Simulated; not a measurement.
The system is HfNCl.

```
Hf Cl N
1.0
     1.78229    1.02901    9.52316
    -1.78229    1.02901    9.52316
     0.00000   -2.05802    9.52316
Hf Cl N
2 2 2
Direct
  0.12124 0.12124 0.12124
  0.87876 0.87876 0.87876
  0.39140 0.39140 0.39140
  0.60860 0.60860 0.60860
  0.19656 0.19656 0.19656
  0.80344 0.80344 0.80344
```

The cell is a database's computed one.

* Program: an electronic-structure code
* Task: single point
* Functional: PBE
* Potentials or basis: built-in PAW
* Cutoff: 420 eV (not typed: the program's choice for these potentials)
* k mesh: 9 × 9 × 9
* Occupations: fermi-dirac, width 0.05 eV
* Spin: no spin polarisation

On this cell: pressure 3.6 GPa; largest force 0.224 eV/Å; band gap on the k mesh 2.24 eV, indirect (least direct gap 2.52 eV).

The same run follows on a disturbed copy (atoms moved at random, drawn with an rms of 0.05 Å):

```
CELL_PARAMETERS angstrom
1.78229 1.02901 9.52316
-1.78229 1.02901 9.52316
0.00000 -2.05802 9.52316
ATOMIC_POSITIONS crystal
Hf 0.11938 0.13256 0.11571
Hf 0.88177 0.87371 0.88317
Cl 0.39420 0.38841 0.39118
Cl 0.60354 0.59316 0.62846
N 0.16996 0.20993 0.21024
N 0.80757 0.81054 0.79286
```

**Question.** What does the disturbed cell give?

**Answer.** The energy moves by +16.1 meV/atom; pressure 4.2 GPa; largest force 1.403 eV/Å; band gap on the k mesh 2.24 eV, indirect (least direct gap 2.51 eV).

Forces on the atoms (eV/Å):
```
Hf   0.199  0.035 -0.995
Hf  -0.936 -0.221 -0.057
Cl  -0.049  0.054  0.078
Cl  -0.149  0.094  0.298
N    1.245  0.508  0.400
N   -0.310 -0.469  0.276
```

Stress tensor (GPa, compression positive):
```
 3.36 -1.65 -0.71
-1.65  5.52  0.92
-0.71  0.92  3.84
```

Caveats: odd divisions of the mesh miss points on the zone boundary, where band edges often lie, so the gap on the mesh can be too wide; spin-orbit coupling is left out, which moves the levels of the heavy elements.

A k mesh can miss the band edges.

Time and hardware: of two timed runs behind this (PBE single point; inputs of 6 atoms), the shorter took 14 s of wall time and the longer 69 s, on 2 threads of AMD EPYC 7R43 (Zen 3). Launch command: `dft run input.yaml --threads 2 --pin off --max-ram 5120MiB --backend cpu --events-out ev --progress --plain --runs-dir out`. The hosts were shared, so the times are rough. The program was a development build.
